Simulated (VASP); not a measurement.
# CrO₂: how does this run end? (spin and orbital moments with spin-orbit coupling)

CrO₂, sheet, 3 atoms in the cell. PBE, spin-orbit coupling; PAW potentials O, Cr_pv (PBE set).

INCAR:
```
SYSTEM = CrO2
PREC = Accurate ; ENCUT = 430
EDIFF = 1E-7 ; NELM = 60
ALGO = All ; ISMEAR = 0
SIGMA = 0.05 ; LREAL = .False.
LASPH = .True. ; LMAXMIX = 4
LORBIT = 11 ; LWAVE = .False.
LCHARG = .False. ; GGA = PE
GGA_COMPAT = .False. ; ISYM = -1
LSORBIT = .True. ; LORBMOM = .True.
MAGMOM = 0 0 0 0 0 0 0 0 4 ; NBANDS = 42
AMIX = 0.2 ; BMIX = 1E-4
AMIX_MAG = 0.8 ; BMIX_MAG = 1E-4
```

KPOINTS:
```
Automatic mesh
0
Gamma
  6 6 1
  0 0 0
```

POSCAR:
```
CrO2
1.0
    2.9799359938      0.0000000000      0.0000000000
    1.4899679969      2.5807002723      0.0000000000
    0.0000000000      0.0000000000     17.8465655097
O Cr
2 1
Direct
    0.0000000000      0.0000000000      0.5517344782
    0.3333333333      0.3333333333      0.4482655218
    0.6666666667      0.6666666667      0.5000000000
```

Commands:
```
cat potpaw_PBE.64/O/POTCAR potpaw_PBE.64/Cr_pv/POTCAR > POTCAR
mpirun -np 8 vasp_std > vasp.out
```

## Answer

VASP stops with «ERROR: Noncollinear calculations require that VASP is compiled without the flag -DNGXhalf and-DNGZhalf. You probably tried to run a noncollinear calculation (LNONCOLLINEAR=T) with the executable vasp_std. Use vasp_ncl instead!».

Cause: spin-orbit coupling asked of the collinear program. Spin-orbit coupling mixes the two spins, which only vasp_ncl can describe.

Changes that mend it:
```
- vasp_std
+ vasp_ncl
```

The faulty run was also given a lower NELM, to keep it short.
